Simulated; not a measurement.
TlBi2:

```
Bi Tl
1.0
     5.70866    0.00000    0.00000
    -2.85433    4.94385    0.00000
     0.00000    0.00000    3.39376
Bi Tl
2 1
Direct
  0.33333 0.66667 0.50000
  0.66667 0.33333 0.50000
  0.00000 0.00000 0.00000
```

The cell is a database's computed one.

Base run:

```yaml
Program: an electronic-structure code
Functional: RPBE
Potentials_or_basis: built-in PAW
Cutoff: "420 eV (not typed: the program's choice for these potentials)"
k_mesh: 6 × 6 × 8
Occupations: fermi-dirac, width 0.05 eV
Spin: no spin polarisation
```

Its results: band gap on the k mesh none (metal or under the smearing width); pressure 2.3 GPa.

Problem. After a change of settings the same cell gave: band gap on the k mesh none (metal or under the smearing width); pressure 4.4 GPa. Which change was it?
A. functional from RPBE to r2SCAN; cutoff from 420 eV (not typed: the program's choice for these potentials) to 500 eV (not typed: the program's choice for these potentials)
B. functional from RPBE to revPBE
C. functional from RPBE to BLYP

Solution. C.

Caveats: spin-orbit coupling is left out, which moves the levels of the heavy elements; the PAW data sets come from PBE, with cores solved anew for the run's functional, which leaves a small shift of forces and pressure.

Runs at the PBE level aren't shown here.

Wall-clock times with 3 atoms in the input: RPBE band structure, 15 s on one thread; BLYP band structure, 15 s on one thread; revPBE band structure, 20 s on one thread; r2SCAN band structure, 38 s on 2 threads. They ran on Intel Xeon at 2.3 GHz or Intel Xeon at 2.5 GHz (Skylake/Cascade Lake). The times give a sense of scale, and aren't a controlled comparison. The hosts were shared, and the program was a development build.
